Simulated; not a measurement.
Input and command of a calculation (plane waves; scalar-relativistic PAW potentials unless the input names others):

```yaml
crystal:
  lattice:
    - [6.8306011933, 5.836e-06, -0.0424050744]
    - [7.1722e-06, 8.3946362803, 0.0023106209]
    - [2.2721921432, 1.3993153218, 0.7537319858]
  atoms:
    - { symbol: Rh, position: [0.0, 0.6666666667, 0.0] }
    - { symbol: Rh, position: [0.0, 0.3333333333, 0.0] }
    - { symbol: Rh, position: [0.0, 0.0, 0.0] }
basis:
  ecutwfc: "400 K"
kpoints:
  mp_grid: { grid: [5, 4, 44] }
hamiltonian:
  xc: pbe
scf:
  occupations: { method: gaussian, width: 0.1 }
  max_iter: 100
output:
  forces: true
  eigenvalues: true
  stress: true
```

```bash
dft run input.yaml --threads 8 --pin off --max-ram 28672MiB --backend cpu --events-out ev --progress --plain --runs-dir out
```

Task: What is wrong with this input?

Result: The program refuses it, because of a cutoff in the wrong unit (basis.ecutwfc: 420 → "400 K"). With the sound run's settings it is accepted.

Abridged log:
```
Error: inconsistent input (basis.ecutwfc, kpoints): the smallest per-k basis holds n_pw = 0 plane waves (k-point 1, counted from 0 among those solved) but the deck needs at least 27 band(s) per channel, and no run solves more bands than the smallest per-k basis has plane waves; raise basis.ecutwfc until the smallest per-k basis, which caps the automatic band count, holds at least 27 plane waves
```